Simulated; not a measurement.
## Gradients around a point defect in Li2S with phosphorus replacing S

Defect: phosphorus replacing S, cell charge -1, 24 atoms; a supercell of Li2S (antifluorite type, Fm-3m) built from an entry of the Crystallography Open Database (COD) (the entry's cell lengths or inner coordinates differ somewhat from later room-temperature determinations), with all atoms left at the host's positions.

Space group Fm-3m (No. 225); a = 11.3780 Å.

| site | Wyckoff | site symmetry | x | y | z |
| --- | --- | --- | --- | --- | --- |
| Li1 | 32f | .3m | 0.1250 | 0.1250 | 0.1250 |
| Li4 | 32f | .3m | 0.6250 | 0.3750 | 0.3750 |
| P | 4a | m-3m | 0.0000 | 0.0000 | 0.0000 |
| S18 | 24d | m.mm | 0.2500 | 0.2500 | 0.0000 |
| S24 | 4b | m-3m | 0.5000 | 0.5000 | 0.5000 |

One atom of each set is listed; the run and its k-mesh use a cell of 24 atoms with edges of 8.05, 8.05, 8.05 Å.

Level of theory: DFT, PBE, plane waves and PAW, scalar-relativistic, 420 eV cutoff, Γ-centred 3×3×3 k-points, Fermi–Dirac smearing 0.01 eV, cell charge -1.

C_Q = eQV_zz/h, which is 24.18 MHz for Q = 1 b and V_zz = 10²¹ V/m²; η = (V_xx − V_yy)/V_zz.

Moments used: Q(7Li) = -40.10 mb; Q(33S) = -69.40 mb. A dash for C_Q marks nuclei without such a moment.

Question: List the sites by distance from the defect with their parameters.

Answer: The run is not spin-polarised.

```csv
site,atoms alike,distance (Å),V_zz (10²¹ V/m²),η,C_Q (MHz)
P,1,0.00,0.00,–,–
Li1,8,2.46,-0.11,0.00,0.108
S18,6,4.02,-1.93,0.07,3.24
Li4,8,4.72,0.018,0.00,-0.018
S24,1,5.69,0.00,–,0
```

In the pure host every site is cubic and has no gradient, so all of these come from the defect and its images; values under about 0.05 can also be numerical noise.

The impurity has 8 Li at 2.46 Å.

The defect repeats with the cell of 24 atoms, so it feels its images. S18, Li4 and S24 lie about as near to a second image as to the first, so V_zz and η there (zeros too) aren't those beside a lone defect. A uniform background compensates the cell's charge. The neighbours have not yet relaxed around the defect (largest force 0.34 eV/Å), and relaxing can change the values around it severalfold.

Run time: a run of the calculation behind this (24 atoms in its input) took 6.5 s of wall time on one thread of AMD EPYC 9R45 (Zen 5). The command was `dft run input.yaml --threads 1 --pin off --max-ram 2560MiB --backend cpu --events-out ev --progress --plain --runs-dir out`. The machine was shared, and the program was a development build.
